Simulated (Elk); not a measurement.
HfO2 under changes of volume

One of the cells (11.152 Å³/atom); the others are scaled copies at fixed shape and fractional positions:

```xyz
3
Lattice="0.0000 2.5575 2.5575 2.5575 0.0000 2.5575 2.5575 2.5575 0.0000" Properties=species:S:1:pos:R:3 pbc="T T T"
Hf    0.0000    0.0000    0.0000
O     3.8363    3.8363    3.8363
O     1.2788    1.2788    1.2788
```

Measurements of this composition are mostly on another form, of space group No. 14.

- Program: Elk 11.2.3 (patched build)
- Functional: PBE
- Potentials or basis: APW+lo converged
- rgkmax: 10
- k mesh: 9 × 9 × 9
- Occupations: fermi-dirac, width 0.05 eV
- Spin: no spin polarisation

```tsv
volume (Å³/atom)	energy over the lowest point (meV/atom)	gap on the mesh (eV)
10.483	22.27	3.99
10.706	7.10	3.94
10.929	0.00	3.88
11.152	0.17	3.83
11.375	6.87	3.77
11.598	?	?
11.821	37.36	3.67
```

**Question.** What does the run at 11.598 Å³/atom give?

**Answer.** Energy over the lowest point 19.46 meV/atom; gap on the mesh 3.72 eV.

Worked out: A Birch-Murnaghan fit of order 3 (a polynomial in V^(-2/3)) to the other rows has its minimum at 11.03 Å³/atom with B0 = V·E''(V) = 245 GPa and B' = 4.2. It gives 19.46 meV/atom at 11.598 Å³/atom, against the run's 19.46. A straight line through the other rows of the gap, of slope -2.69 eV per unit of ln V, gives 3.72 eV, against the run's 3.72.

Energies are extrapolated to zero smearing.

Caveats: spin-orbit coupling is left out, which moves the levels of the heavy elements; an odd mesh through Γ misses points on the zone boundary, where band edges often lie.

Timing: 7 timed runs behind this (PBE equation of state; inputs of 3 atoms) took 68 to 78 s of wall time each (median 74 s), on 4 threads of Arm Neoverse V2. Launch command: `OMP_NUM_THREADS=4 elk`. The hosts were shared, so the times are rough.
